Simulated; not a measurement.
BaReH9: ¹⁸⁷Re nuclear quadrupole resonance

Cell: a Materials Project structure (computed, not necessarily an observed phase), atoms as given.

Space group Cmcm (No. 63); a = 5.6287, b = 8.4744, c = 9.7818 Å.

| site | Wyckoff | site symmetry | x | y | z |
| --- | --- | --- | --- | --- | --- |
| Ba | 4a | 2/m.. | 0.0000 | 0.0000 | 0.0000 |
| Re | 4c | m2m | 0.5000 | 0.1133 | 0.2500 |
| H5 | 8f | m.. | 0.5000 | 0.9655 | 0.1301 |
| H9 | 16h | 1 | 0.6832 | 0.1854 | 0.3755 |
| H17 | 8g | ..m | 0.7528 | 0.0076 | 0.2500 |
| H21 | 4c | m2m | 0.5000 | 0.3116 | 0.2500 |

One atom of each set is listed; the run and its k-mesh use a cell of 22 atoms with edges of 5.09, 5.09, 9.78 Å.

Method: Kohn–Sham DFT, LDA, plane waves and PAW, scalar-relativistic, 420 eV cutoff, Γ-centred 6×6×3 k-points, Fermi–Dirac smearing 0.02 eV.

¹⁸⁷Re: I = 5/2, Q = 2070 mb (year-2017 value). Static lattice, zero field.

Q: The simulated lines lie at 47.0, 65.9 MHz. What are |C_Q|, η and |V_zz| at Re?

A: For I = 5/2 and η = 0 the lines are 3|C_Q|/20 and twice that; η pulls their ratio below 2. Here |C_Q| = 234 MHz, η = 0.61 and |V_zz| = 4.67 × 10²¹ V/m². The calculation gives V_zz negative; the lines don't show the sign. The site has 9 H at 1.68–1.72 Å.

The largest force is 0.3 eV/Å, so the atoms aren't at the calculated equilibrium and relaxing them would move these values. Spin–orbit coupling is left out, which by the program's warning shifts gradients at and beside heavy atoms such as Re by some per cent, and by up to a factor of two.

Time and hardware: the run behind this (22 atoms in its input) took 27 s on one thread of Arm Neoverse V2. Launch command: `dft run input.yaml --threads 1 --pin off --max-ram 2560MiB --backend cpu --events-out ev --progress --plain --runs-dir out`. The host was shared with other jobs. The program was a development build.
